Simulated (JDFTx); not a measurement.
# LiBr (Fm-3m) in JDFTx: single point with PBEsol

Aim: the single point of LiBr with PBEsol.

Everything below comes from runs of JDFTx 1.7.0 (patched build). Logs are shortened: lines on timing, memory, paths and dates and some standing lists are left out, and cuts for length are marked. The log counts tension as positive stress, the text compression.

## (1) The crystal as given

The structure is cubic, space group Fm-3m (No. 225). Conventional cell: a = 5.501 Å, b = 5.501 Å, c = 5.501 Å, α = 90.00°, β = 90.00°, γ = 90.00°. Br (site symmetry m-3m) is surrounded by 6 Li at 2.75 Å. Li (site symmetry m-3m) is surrounded by 6 Br at 2.75 Å.

## (2) Single point, PBEsol

Input file LiBr.in:

```
lattice Face-Centered Cubic 10.3959503294
coords-type Lattice
ion Br     0.5000000000     0.5000000000     0.5000000000 1
ion Li     0.0000000000     0.0000000000     0.0000000000 1

ion-species pseudo/Br.upf
ion-species pseudo/Li.upf
elec-cutoff 37 296
elec-ex-corr gga-PBEsol
kpoint-folding 8 8 8
elec-smearing Fermi 0.0018374661
elec-n-bands 10
electronic-SCF nIterations 100 energyDiffThreshold 1e-09
electronic-minimize nIterations 30 energyDiffThreshold 1e-7
converge-empty-states yes
forces-output-coords Cartesian

dump-name run.$VAR
dump End Ecomponents EigStats BandEigs Kpoints Forces Stress ElecDensity Dtot KEdensity
```

Potentials or basis: PseudoDojo-SR-PBEsol-0.4.1-standard with smoothed tails.

The run is started by

```console
$ jdftx -c 2 -i LiBr.in -o LiBr.out
```

The log of the run:

```text
*************** JDFTx 1.7.0 (patched build) ***************

Input parsed successfully to the following command list (including defaults):
[... the input with its defaults ...]

---------- Setting up symmetries ----------

Found 48 point-group symmetries of the bravais lattice
Found 48 space-group symmetries with basis
Applied RMS atom displacement 0 bohrs to make symmetries exact.

---------- Initializing the Grid ----------
R =
[            0      5.19798      5.19798  ]
[      5.19798            0      5.19798  ]
[      5.19798      5.19798            0  ]
unit cell volume = 280.888
G =
[  -0.604388   0.604388   0.604388  ]
[   0.604388  -0.604388   0.604388  ]
[   0.604388   0.604388  -0.604388  ]
Minimum fftbox size, Smin = [  60  60  60  ]
Chosen fftbox size, S = [  60  60  60  ]

---------- Initializing tighter grid for wavefunction operations ----------
R =
[            0      5.19798      5.19798  ]
[      5.19798            0      5.19798  ]
[      5.19798      5.19798            0  ]
unit cell volume = 280.888
G =
[  -0.604388   0.604388   0.604388  ]
[   0.604388  -0.604388   0.604388  ]
[   0.604388   0.604388  -0.604388  ]
Minimum fftbox size, Smin = [  44  44  44  ]
Chosen fftbox size, S = [  48  48  48  ]

---------- Exchange Correlation functional ----------
Initalized PBEsol GGA exchange.
Initalized PBEsol GGA correlation.

---------- Setting up pseudopotentials ----------
Width of ionic core gaussian charges (only for fluid interactions / plotting) set to 0

Reading pseudopotential file 'pseudo/Br.upf':
  'Br' pseudopotential, 'PBESOL' functional
  Generated using ONCVPSP code by D. R. Hamann
  7 valence electrons, 2 orbitals, 6 projectors, 1001 radial grid points, with lMax = 2
    4S    l: 0   occupation:  2.0   eigenvalue: -0.739906
    4P    l: 1   occupation:  5.0   eigenvalue: -0.288675
  Core radius for overlap checks: 1.88 bohrs.

Reading pseudopotential file 'pseudo/Li.upf':
  'Li' pseudopotential, 'PBESOL' functional
  Generated using ONCVPSP code by D. R. Hamann
  3 valence electrons, 2 orbitals, 4 projectors, 1001 radial grid points, with lMax = 1
    1S    l: 0   occupation:  2.0   eigenvalue: -1.887917
    2S    l: 0   occupation:  1.0   eigenvalue: -0.103704
  Core radius for overlap checks: 1.34 bohrs.

Initialized 2 species with 2 total atoms.

Folded 1 k-points by 8x8x8 to 512 k-points.

---------- Setting up k-points, bands, fillings ----------
Reduced to 29 k-points under symmetry.
Computing the number of bands and number of electrons
Calculating initial fillings.
nElectrons:  10.000000   nBands: 10   nStates: 29

----- Setting up reduced wavefunction bases (one per k-point) -----
average nbasis = 3019.205 , ideal nbasis = 3019.459

---------- Setting up ewald sum ----------
Optimum gaussian width for ewald sums = 2.360830 bohr.
Real space sum over 1331 unit cells with max indices [  5  5  5  ]
Reciprocal space sum over 2197 terms with max indices [  6  6  6  ]

---------- Allocating electronic variables ----------
Initializing wave functions:  linear combination of atomic orbitals
Note: number of bands (10) exceeds available atomic orbitals (6)
Br pseudo-atom occupations:   s ( 2 )  p ( 5 )
Li pseudo-atom occupations:   s ( 2 1 )
	FillingsUpdate:  mu: +0.224687600  nElectrons: 10.000000
LCAOMinimize: Iter:   0  F: -20.7855372481579543  |grad|_K:  1.876e-03  alpha:  1.000e+00
	FillingsUpdate:  mu: +0.218930090  nElectrons: 10.000000
LCAOMinimize: Iter:   1  F: -20.7892199130444091  |grad|_K:  2.230e-05  alpha:  7.041e-01  linmin:  1.611e-01  cgtest: -3.514e-01
	FillingsUpdate:  mu: +0.218950174  nElectrons: 10.000000
LCAOMinimize: Iter:   2  F: -20.7892205007299502  |grad|_K:  8.066e-06  alpha:  9.489e-01  linmin: -7.086e-04  cgtest:  3.832e-01
LCAOMinimize: Encountered beta<0, resetting CG.
	FillingsUpdate:  mu: +0.218973487  nElectrons: 10.000000
LCAOMinimize: Iter:   3  F: -20.7892205659931442  |grad|_K:  1.322e-07  alpha:  6.918e-01  linmin: -8.575e-04  cgtest:  2.091e-03
LCAOMinimize: Converged (|Delta F|<1.000000e-06 for 2 iters).

-------- Electronic minimization -----------
Will mix electronic density at each iteration.
	FillingsUpdate:  mu: +0.218973487  nElectrons: 10.000000
	FillingsUpdate:  mu: +0.200192395  nElectrons: 10.000000
SCF: Cycle:  0   F: -20.811740130334272   dF: -2.252e-02   |Residual|: 5.865e-02   |deigs|: 1.907e-01
	FillingsUpdate:  mu: +0.196033295  nElectrons: 10.000000
SCF: Cycle:  1   F: -20.816278733790412   dF: -4.539e-03   |Residual|: 2.060e-02   |deigs|: 1.100e-02
	FillingsUpdate:  mu: +0.193630983  nElectrons: 10.000000
SCF: Cycle:  2   F: -20.816975459423439   dF: -6.967e-04   |Residual|: 5.035e-03   |deigs|: 5.757e-03
	FillingsUpdate:  mu: +0.193152437  nElectrons: 10.000000
SCF: Cycle:  3   F: -20.816979311228522   dF: -3.852e-06   |Residual|: 7.637e-04   |deigs|: 1.494e-03
	FillingsUpdate:  mu: +0.193124423  nElectrons: 10.000000
SCF: Cycle:  4   F: -20.816979724597580   dF: -4.134e-07   |Residual|: 3.375e-04   |deigs|: 2.303e-04
	FillingsUpdate:  mu: +0.193174349  nElectrons: 10.000000
SCF: Cycle:  5   F: -20.816979804360574   dF: -7.976e-08   |Residual|: 4.063e-05   |deigs|: 8.689e-05
	FillingsUpdate:  mu: +0.193182045  nElectrons: 10.000000
SCF: Cycle:  6   F: -20.816979815387761   dF: -1.103e-08   |Residual|: 2.292e-05   |deigs|: 4.151e-05
	FillingsUpdate:  mu: +0.193189878  nElectrons: 10.000000
SCF: Cycle:  7   F: -20.816979818681872   dF: -3.294e-09   |Residual|: 4.272e-06   |deigs|: 3.405e-05
	FillingsUpdate:  mu: +0.193189607  nElectrons: 10.000000
SCF: Cycle:  8   F: -20.816979819591012   dF: -9.091e-10   |Residual|: 1.516e-06   |deigs|: 3.195e-05
	FillingsUpdate:  mu: +0.193189784  nElectrons: 10.000000
SCF: Cycle:  9   F: -20.816979819934392   dF: -3.434e-10   |Residual|: 6.165e-07   |deigs|: 3.635e-05
SCF: Converged (|Delta E|<1.000000e-09 for 2 iters).

Setting wave functions to eigenvectors of Hamiltonian
Converging empty states (this may take a while): |deigs|: 5.003e-04

# Stress tensor in Cartesian coordinates [Eh/a0^3]:
[  4.44567e-05            0            0  ]
[            0  4.44567e-05            0  ]
[            0            0  4.44567e-05  ]

# Ionic positions in lattice coordinates:
ion Br   0.500000000000000   0.500000000000000   0.500000000000000 1
ion Li   0.000000000000000   0.000000000000000   0.000000000000000 1

# Forces in Cartesian coordinates:
force Br  -0.000000000000000   0.000000000000000   0.000000000000000 1
force Li   0.000000000000000   0.000000000000000   0.000000000000000 1

# Energy components:
   Eewald =      -14.9909710794173776
       EH =        3.2489953122519530
     Eloc =      -11.7306357479397558
      Enl =       -2.2623170084800628
      Exc =       -6.8072122909131982
 Exc_core =        2.1674715996969351
       KE =        9.5576893948671113
-------------------------------------
     Etot =      -20.8169798199343923
       TS =        0.0000000000000001
-------------------------------------
        F =      -20.8169798199343923

IonicMinimize: Iter:   0  F: -20.816979819934392  |grad|_K:  1.980e-41
IonicMinimize: Converged (|grad|_K<1.000000e-04).

#--- Lowdin population analysis ---
# oxidation-state Br -0.564
# oxidation-state Li +0.633

Dumping 'run.eigStats' ...
	eMin: -1.534546 at state 0 ( [ +0.000000 +0.000000 +0.000000 ] spin 0 )
	HOMO: +0.071042 at state 0 ( [ +0.000000 +0.000000 +0.000000 ] spin 0 )
	mu  : +0.193190
	LUMO: +0.246153 at state 0 ( [ +0.000000 +0.000000 +0.000000 ] spin 0 )
	eMax: +0.582398 at state 28 ( [ +0.250000 +0.500000 -0.250000 ] spin 0 )
	HOMO-LUMO gap: +0.175111
	Optical gap  : +0.175111 at state 0 ( [ +0.000000 +0.000000 +0.000000 ] spin 0 )
Done!
[note: mu as printed may lie anywhere between the filled and the empty levels]
```

Run time: 30 s. Hardware: 2 threads of Arm Neoverse V2, shared host; peak memory 0.1 GiB.

What came out:

| Quantity | Value |
| --- | --- |
| Free energy | -566.4589 eV |
| Pressure | -1.3 GPa |
| Band gap on the k mesh | 4.77 eV, direct |
| Loewdin charges | Br -0.56; Li +0.63 e |
